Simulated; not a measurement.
**ZnS: Te on an S site**

Computed with a plane-wave PAW code (scalar-relativistic, PAW set soft_2): PBEsol, no spin polarisation, 420 eV cutoff, k-mesh 2×2×2 shifted by half a step.

The relaxed host crystal (Kohn–Sham gap 2.09 eV):

```
Zn S
1.0
     0.00000    2.67807    2.67807
     2.67807    0.00000    2.67807
     2.67807    2.67807    0.00000
Zn S
1 1
Cartesian
  0.0000 0.0000 0.0000
  1.3390 1.3390 1.3390
```

Supercell of 32 atoms, rows of the matrix [[1,1,-3],[1,1,1],[1,-3,1]] times the cell vectors; Te on an S site at (0.250, 0.250, 0.250) in fractions of the cell above. Atoms are relaxed at the host's cell.

Distances from the Te atom (Å), by shell of the perfect crystal:

```
shell  perfect crystal  relaxed, charge 0
 4 Zn             2.32               2.54
```

```csv
charge,gap of the cell on the mesh (eV),carriers
0,3.37,none in the bands
```

On this mesh the host's own supercell has a gap of 3.74 eV.

Formation energy of the neutral defect: 1.34 eV, taking atoms from and to the elements' standard states (no corrections for gases), so it belongs to those chemical potentials alone.

Caveats: semilocal functionals make gaps too small, which shifts levels too; small supercell, so energies and levels can be off by tenths of an eV; the atoms kept the symmetry of the start, so a distorted state could lie lower.

Time and hardware: 4 of the runs behind this (inputs of 2 to 32 atoms) took 0.84 to 33 s of wall time each, on 8 threads of Arm Neoverse V1. Among them: PBEsol cell relaxation (2 atoms), 1.6 s; PBEsol single point (32 atoms), 5.2 s; PBEsol relaxation (32 atoms), 33 s. Each time covers all that its run computed. The machines were shared with other jobs. The program was a development build.
